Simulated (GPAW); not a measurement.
The system is TiSi.

```
Ti Si
1.0
     3.79895    0.00000    0.00000
     0.00000    1.80670    2.13948
     0.00000   -1.80670    2.13948
Ti Si
1 1
Cartesian
  0.0000 0.0000 0.1919
  1.8995 0.0000 2.3819
```

The cell comes from a database or a generator and needn't be the stable form of this composition.

Base run:

- Program: GPAW 26.7.0
- Functional: PBEsol
- Potentials or basis: PAW data sets generated in the run's folder for this functional
- Cutoff: 600 eV
- Basis: pw
- k mesh: 7 × 10 × 10
- Occupations: fermi-dirac, width 0.05 eV
- Spin: no spin polarisation
- Hubbard terms: Ti d U = 4 eV

Its results: band gap on the k mesh none (metal or under the smearing width); pressure 1.1 GPa; largest force 0.053 eV/Å.

The run is repeated on the same cell with these changes: hubbard terms from Ti d U = 4 eV to Ti d U = 8 eV. What comes out?

Band gap on the k mesh none (metal or under the smearing width); pressure 12.2 GPa; largest force 0.093 eV/Å.

Caveats: U without spin polarisation on a metal has little footing; the U is typed as a test and isn't derived for this compound.

Not every run made on this cell is shown here.

Of two timed runs behind this (PBEsol+U single point; inputs of 2 atoms), the shorter needed 46 s of wall time and the longer 58 s, on one thread of Arm Neoverse V1. The hosts were shared with other jobs, which can slow a run.
